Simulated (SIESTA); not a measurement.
**InAgSe2 under changes of volume**

One of the cells (27.592 Å³/atom); the others are scaled copies at fixed shape and fractional positions:

```
In Ag Se
1.0
    -3.06517    3.06517    5.87364
     3.06517   -3.06517    5.87364
     3.06517    3.06517   -5.87364
In Ag Se
2 2 4
Direct
  0.25000 0.75000 0.50000
  0.50000 0.50000 0.00000
  0.75000 0.25000 0.50000
  0.00000 0.00000 0.00000
  0.12500 0.62500 0.00000
  0.87500 0.87500 0.50000
  0.62500 0.12500 0.00000
  0.37500 0.37500 0.50000
```

```yaml
Program: SIESTA 5.4.2
Functional: PBE
Potentials_or_basis: PseudoDojo 0.4 standard (PBE files)
Basis: DZP (energy shift 0.002 Ry; radii capped at 9.5 bohr)
Grid_cutoff: 800 Ry
Energy_shift: 0.002 Ry
k_mesh: 6 × 6 × 6
Occupations: fermi-dirac, width 0.05 eV
Spin: no spin polarisation
```

| volume (Å³/atom) | energy over the lowest point (meV/atom) | pressure (GPa) | largest force (eV/Å) |
| --- | --- | --- | --- |
| 25.428 | 115.92 | 10.5 | 0.017 |
| 25.969 | 83.68 | 8.6 | 0.015 |
| 26.510 | ? | ? | ? |
| 27.592 | 19.85 | 4.2 | 0.102 |
| 28.133 | 8.42 | 3.0 | 0.128 |
| 28.674 | 0.00 | 2.0 | 0.156 |

**Question.** What does the run at 26.510 Å³/atom give?

**Answer.** Energy over the lowest point 57.34 meV/atom; pressure 7.0 GPa; largest force 0.049 eV/Å.

Worked out: A Birch-Murnaghan fit of order 3 (a polynomial in V^(-2/3)) to the other rows has no minimum within the range. It gives 57.25 meV/atom at 26.510 Å³/atom, against the run's 57.34, and -dE/dV = 7.0 GPa, against 7.0.

Energies are extrapolated to zero smearing.

Caveats: semicore shells carry a single zeta, which can move pressures by several GPa and volumes by a few percent; the cell's inner coordinates are idealised or old, which leaves forces on the atoms; the basis of atomic orbitals isn't converged, which shifts pressures, moduli and gaps.

Run times: 6 timed runs behind this (PBE single point; inputs of 8 atoms) took 3.5 to 4 min of wall time each (median 3.9 min), on one thread of Arm Neoverse V1. Launch command of the longest: `siesta InAgSe2.fdf > InAgSe2.out 2>&1`. The hosts were shared with other jobs, which can slow a run.
